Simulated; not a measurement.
## YSe across functionals

```xyz
2
Lattice="0.0000 2.8784 2.8784 2.8784 0.0000 2.8784 2.8784 2.8784 0.0000" Properties=species:S:1:pos:R:3 pbc="T T T"
Y     2.8784    2.8784    2.8784
Se    0.0000    0.0000    0.0000
```

Atoms are numbered in the order listed.

Structure from Materials Project entry mp-2637 (possibly hypothetical), not relaxed further.

Spin polarisation is left out, and whether a magnetic state lies lower isn't shown here.

One fixed cell is solved with several functionals by all-electron LAPW, scalar-relativistically. A positive pressure means that the functional wants a larger cell.

The runs use a Γ-centred 11×11×11 k mesh, Fermi–Dirac smearing of 0.03 eV, basis error target 0.5 meV/atom, no spin polarisation.

```tsv
setting	P (GPa)	lowest level at Γ above −25 eV, from the valence-band top or, without a gap, the Fermi level (eV)
PBE	?	-23.64
LDA	?	-23.51
PBEsol	-2.80	-23.53
r²SCAN	0.14	-24.75
```

**Question.** What belongs in the row "PBE", column "P (GPa)"?

**Answer.** 0.57.

**Question.** Fill in "P (GPa)" for the row "LDA".

**Answer.** -4.92.

Time and hardware: 4 timed runs behind this (inputs of 2 atoms) needed 15 to 21 s of wall time each, on one thread (processor not recorded). The program was a development build.
